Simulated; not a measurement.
Input, command and steps of a relaxation.

```yaml
crystal:
  lattice:
    - [3.0396597093, -2.5007760869, 0.0]
    - [3.0396597093, 2.5007760869, 0.0]
    - [0.0, 0.0, 5.0935605211]
  atoms:
    - { symbol: H, position: [0.9447675332, 0.0552324668, 0.8200848446] }
    - { symbol: H, position: [0.0552324668, 0.9447675332, 0.3200848446] }
    - { symbol: Cl, position: [0.7644591559, 0.2355408441, 0.0099151554] }
    - { symbol: Cl, position: [0.2355408441, 0.7644591559, 0.5099151554] }
basis:
  ecutwfc: 420
kpoints:
  mp_grid: { grid: [6, 6, 4] }
hamiltonian:
  xc: lda
scf:
  occupations: { method: gaussian, width: 0.02 }
output:
  forces: true
  stress: true
  eigenvalues: true
relax:
  adjacent_minimum: "off"
  f_tol: 0.005
  max_steps: 50
  cell: { stress_tol: 0.05 }
```

```bash
dft run input.yaml --threads 1 --pin off --max-ram 2560MiB --backend cpu --events-out ev --progress --plain --runs-dir out
```

Method: DFT LDA, scalar-relativistic, plane waves, PAW.

Of 9 frames 8 are shown, positions in Å and forces in eV/Å; the SCF threshold varies from step to step. Steps run on the plane waves of an earlier cell, with a Pulay correction in the pressure. The basis is chosen afresh for the last frame, the zero of the energies, and at times for earlier ones too; energy and pressure step there, also at an unchanged geometry.

```xyz
4
Lattice="3.0397 -2.5008 0.0000 3.0397 2.5008 0.0000 0.0000 0.0000 5.0936" Properties=species:S:1:pos:R:3:forces:R:3 pbc="T T T" step=1 free_energy_over_end_meV_per_atom=24.21 pressure_GPa=-0.91
H     3.0397   -2.2245    4.1772    0.0000   -0.2192   -0.2334
H     3.0397    2.2245    1.6304    0.0000    0.2192   -0.2334
Cl    3.0397   -1.3227    0.0505    0.0000    0.0787    0.2334
Cl    3.0397    1.3227    2.5973    0.0000   -0.0787    0.2334
4
Lattice="2.9624 -2.4326 0.0000 2.9624 2.4326 0.0000 0.0000 0.0000 4.9484" Properties=species:S:1:pos:R:3:forces:R:3 pbc="T T T" step=2 free_energy_over_end_meV_per_atom=10.73 pressure_GPa=0.03
H     2.9624   -2.1988    4.0401    0.0000   -0.3052   -0.3271
H     2.9624    2.1988    1.5659    0.0000    0.3052   -0.3271
Cl    2.9624   -1.3009    0.0670    0.0000    0.3052    0.3271
Cl    2.9624    1.3009    2.5412    0.0000   -0.3052    0.3271
4
Lattice="2.8162 -2.3098 0.0000 2.8162 2.3098 0.0000 0.0000 0.0000 4.7022" Properties=species:S:1:pos:R:3:forces:R:3 pbc="T T T" step=3 free_energy_over_end_meV_per_atom=0.40 pressure_GPa=0.72
H     2.8162   -2.1275    3.8259    0.0000   -0.0877   -0.1134
H     2.8162    2.1275    1.4748    0.0000    0.0877   -0.1134
Cl    2.8162   -1.1660    0.0769    0.0000    0.0716    0.1134
Cl    2.8162    1.1660    2.4280    0.0000   -0.0716    0.1134
4
Lattice="2.8467 -2.3463 0.0000 2.8467 2.3463 0.0000 0.0000 0.0000 4.7956" Properties=species:S:1:pos:R:3:forces:R:3 pbc="T T T" step=4 free_energy_over_end_meV_per_atom=-0.35 pressure_GPa=-0.41
H     2.8467   -2.1555    3.8906    0.0000    0.0247    0.0330
H     2.8467    2.1555    1.4928    0.0000   -0.0247    0.0330
Cl    2.8467   -1.2189    0.0897    0.0000   -0.0602   -0.0330
Cl    2.8467    1.2189    2.4875    0.0000    0.0602   -0.0330
4
Lattice="2.8272 -2.3347 0.0000 2.8272 2.3347 0.0000 0.0000 0.0000 4.7730" Properties=species:S:1:pos:R:3:forces:R:3 pbc="T T T" step=5 free_energy_over_end_meV_per_atom=-0.74 pressure_GPa=0.05
H     2.8272   -2.1532    3.8715    0.0000   -0.0161   -0.0157
H     2.8272    2.1532    1.4850    0.0000    0.0161   -0.0157
Cl    2.8272   -1.2154    0.0901    0.0000    0.0296    0.0158
Cl    2.8272    1.2154    2.4766    0.0000   -0.0296    0.0158
4
Lattice="2.8193 -2.3310 0.0000 2.8193 2.3310 0.0000 0.0000 0.0000 4.7691" Properties=species:S:1:pos:R:3:forces:R:3 pbc="T T T" step=6 free_energy_over_end_meV_per_atom=-0.80 pressure_GPa=0.01
H     2.8193   -2.1504    3.8690    0.0000    0.0003   -0.0011
H     2.8193    2.1504    1.4844    0.0000   -0.0003   -0.0011
Cl    2.8193   -1.2086    0.0894    0.0000   -0.0025    0.0011
Cl    2.8193    1.2086    2.4739    0.0000    0.0025    0.0011
4
Lattice="2.8193 -2.3310 0.0000 2.8193 2.3310 0.0000 0.0000 0.0000 4.7691" Properties=species:S:1:pos:R:3:forces:R:3 pbc="T T T" step=7 free_energy_over_end_meV_per_atom=0.01 pressure_GPa=-0.02
H     2.8193   -2.1504    3.8690    0.0000   -0.0015   -0.0030
H     2.8193    2.1504    1.4844    0.0000    0.0015   -0.0030
Cl    2.8193   -1.2086    0.0894    0.0000    0.0000    0.0030
Cl    2.8193    1.2086    2.4739    0.0000    0.0000    0.0030
4
Lattice="2.8124 -2.3298 0.0000 2.8124 2.3298 0.0000 0.0000 0.0000 4.7715" Properties=species:S:1:pos:R:3:forces:R:3 pbc="T T T" step=9 free_energy_over_end_meV_per_atom=0.00 pressure_GPa=-0.01
H     2.8124   -2.1499    3.8704    0.0000    0.0009    0.0004
H     2.8124    2.1499    1.4846    0.0000   -0.0009    0.0004
Cl    2.8124   -1.2090    0.0900    0.0000   -0.0004   -0.0004
Cl    2.8124    1.2090    2.4758    0.0000    0.0004   -0.0004
```

Time: 34 s on 1 thread of Arm Neoverse V1, on a shared host, peak memory 0.34 GiB.

The cell holds molecules, and where no dispersion correction was added their binding is poorly described.